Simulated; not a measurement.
MnPt:

```
Pt Mn
1.0
     2.83000    0.00000    0.00000
     0.00000    2.83000    0.00000
     0.00000    0.00000    3.66000
Pt Mn
1 1
Direct
  0.50000 0.50000 0.50000
  0.00000 0.00000 0.00000
```

Below is the output of the program for this cell. Logs are shortened: lines on timing, memory, paths and dates and some standing lists are left out, and cuts for length are marked.

```text
Warning: RAYON_NUM_THREADS=2 ignored (pool sized by the plan → 2); use --threads N
LAPW: plane waves up to 8.351 Å⁻¹, error target 1.0e-3 eV per atom; small_component_spin mean_spin; Mn in spheres of 1.315 Å, 15 of its electrons in bands, Dirac shells []; Pt in spheres of 1.397 Å, 42 of its electrons in bands, Dirac shells [] (how accurate: hamiltonian.pseudopotentials.lapw.basis_error, Limitations)
Engine: dft, aarch64-unknown-linux-gnu
Pseudopotentials: kind: all_electron
Pseudopotential: Pt, LAPW, valence charge 42, lapw/all_electron/scalar/gaussian/Pt, Koelling and Harmon's equation, gaussian nucleus
Pseudopotential: Mn, LAPW, valence charge 15, lapw/all_electron/scalar/gaussian/Mn, Koelling and Harmon's equation, gaussian nucleus
Functional definition: PBE
  parameter kappa = 0.804
  parameter beta = 0.06672455060314922
  exchange = pbe_x(kappa = kappa, mu = beta*pi^2/3)
  correlation = pbe_c(beta = beta)
Crystal: 2 atoms, lattice volume = 29.313 Å³
Basis set: ecut = 265.71886752690176 eV, 285 PW (Γ), exchange–correlation at level 2
Bands: 37, of which v1, the nominal top of the filled ones, is band 29 counted from 1 (28 counted from 0)
Symmetry: 16 space group operations
Space group: P4/mmm (ITA 123), of the structure as read, at distance tolerance 3.1e-5 Å
Magnetic group: BNS 123.339 (UNI 999), of the structure as read, at distance tolerance 3.1e-5 Å
k-points: 60 of 567
Non-local potential: Pt, projectors of the file, none
Non-local potential: Mn, projectors of the file, none
Initial density: superposition of atomic densities (chi_scale 0.1, normalization cell)
[... 24 lines left out ...]
SCF converged after 13 iterations
Magnetization: 4.1633 μB (30.5816 up, 26.4184 down)
Absolute magnetization: 4.2698 μB (∫|ρ↑−ρ↓|)
Spin contamination: 0.1036 ħ² per cell (⟨S²⟩ above its minimum at these occupations)
Per-site moments (μB) at R_I (Å): [(0.35235734061745916, 1.3966228004304162), (3.7866135929562823, 1.3150832641815093)]
Free energy (F): -532486.068634 eV
Harris-Foulkes:  -532486.068634 eV  (|F-HF|=9.20e-9)
Internal energy: -532486.067949 eV  (E = F + TS)
E sigma→0 (E₀):  -532486.068292 eV
Entropy (-TS):   -0.000685 eV (-0.343 meV/atom)
Fermi energy:    22.369665 eV
--- Per-component energies (eV) ---
  E_band       = -3703.952147
  E_kinetic    = 600820.834003
  E_xc         = -11119.642253
  E_electrostatic = -1122187.259699  (all electrons and nuclei)
  E_smearing   = -0.000685  (= −TS)
  E_closure    = 0.000000  (closes the sum)
  E_atoms      = -532469.954151  (free atoms, spherical and without spin; not in F)
  Σ components = -532486.068634   (vs F -532486.068634, Δ=0.00e0)
  Basis errors (estimates in eV, not in F): energy 2.5e-4 per atom: plane waves 2.1e-4 (1.1e-4 summed), levels above the bands 0.0e0, relativity 4.3e-8, radial functions 4.6e-5, core shells 8.0e-8; eigenvalues (radial functions only) 4.4e-6; not estimated: angular momenta, meshes, grids; target (lapw.basis_error) 1.0e-3; muffin-tin radii Mn 1.315 Å, Pt 1.397 Å
--- Forces (eV/Å), atoms counted from 1 ---
  atom   1  Pt     0.00000000     0.00000000     0.00000000
  atom   2  Mn    -0.00000000     0.00000000     0.00000000
  max |Σ_I F_I| component: 5.62e-30 eV/Å
--- Stress (GPa, compression-positive) ---
        5.921769       0.000000       0.000000
        0.000000       5.921769       0.000000
        0.000000       0.000000       1.479482
  P = ⅓ Tr σ = 4.4410 GPa (44.410 kbar)
--- Band table (eV; the first three rows and the last of 120) ---
  k-point 0 ↑: bands = ["-280.8264", "-280.8169", "-280.8071", "-280.8071", "-280.7687", "-76.1170", "-58.6436", "-44.5668", "-44.5648", "-44.5648", "-44.5578", "-44.5303", "-44.5303", "-44.5232", "-30.3568", "-30.2759", "-30.2759", "-27.3509", "-27.3509", "-27.3293", "13.0757", "16.3318", "16.5053", "19.1011", "19.1011", "19.7411", "20.3877", "21.0257", "21.9399", "22.2813", "22.2813", "25.2863", "32.6421", "32.8302", "32.8302", "38.8431", "39.8842"]
  k-point 1 ↑: bands = ["-280.8264", "-280.8169", "-280.8071", "-280.8071", "-280.7687", "-76.1170", "-58.6436", "-44.5668", "-44.5648", "-44.5648", "-44.5578", "-44.5303", "-44.5303", "-44.5232", "-30.3567", "-30.2753", "-30.2753", "-27.3515", "-27.3515", "-27.3325", "13.3453", "16.4455", "16.6007", "19.1958", "19.1958", "19.5960", "20.4546", "20.9173", "21.8597", "22.0160", "22.0160", "24.0657", "33.4027", "33.4027", "34.1711", "38.1986", "40.4360"]
  k-point 2 ↑: bands = ["-280.8264", "-280.8169", "-280.8071", "-280.8071", "-280.7687", "-76.1169", "-58.6436", "-44.5668", "-44.5648", "-44.5648", "-44.5578", "-44.5303", "-44.5303", "-44.5232", "-30.3562", "-30.2742", "-30.2742", "-27.3527", "-27.3527", "-27.3397", "14.0878", "16.7025", "16.8537", "19.2329", "19.4781", "19.4781", "20.6262", "20.6419", "21.3859", "21.3859", "21.6426", "21.9481", "34.9245", "34.9245", "36.9119", "37.5702", "40.4823"]
  k-point 59 ↓: bands = ["-280.7798", "-280.7758", "-280.7758", "-280.7732", "-280.7467", "-75.8583", "-54.5451", "-44.5086", "-44.5027", "-44.5027", "-44.4955", "-44.4896", "-44.4838", "-44.4838", "-30.1554", "-30.1550", "-30.0324", "-23.4385", "-23.4383", "-23.3541", "17.1003", "17.9255", "17.9957", "20.1756", "21.3739", "21.4784", "21.6791", "23.0288", "24.5349", "25.3589", "28.2991", "29.9494", "29.9609", "31.1221", "31.8481", "32.1599", "33.6009"]
```

Q: What input gives this log?

A: Single point with PBE, collinear spin, ferromagnetic start. The files as run (others can give the same):

input.yaml
```yaml
crystal:
  lattice:
    - [2.83, 0.0, 0.0]
    - [0.0, 2.83, 0.0]
    - [0.0, 0.0, 3.66]
  atoms:
    - { symbol: Pt, position: [0.5, 0.5, 0.5] }
    - { symbol: Mn, position: [0.0, 0.0, 0.0], spin: 4.0 }
kpoints:
  mp_grid: { grid: [9, 9, 7] }
scf:
  occupations: { method: gaussian, width: 0.026 }
hamiltonian:
  xc: pbe
  pseudopotentials: { kind: all_electron, lapw: { basis_error: 0.001 } }
magnetization:
  spin_polarized: true
output:
  forces: true
  stress: true
  eigenvalues: true
```

Potentials or basis: all-electron LAPW, scalar-relativistic.
The run is started by
```console
$ dft run input.yaml --threads 2 --pin off --max-ram 6144MiB --backend cpu --events-out ev --progress --plain --runs-dir out
```

The PBE single point behind this (2 atoms in its input) needed 32 s of wall time on 2 threads of Arm Neoverse V2, with a peak memory of 0.58 GiB. The host was shared, and the program was a development build.
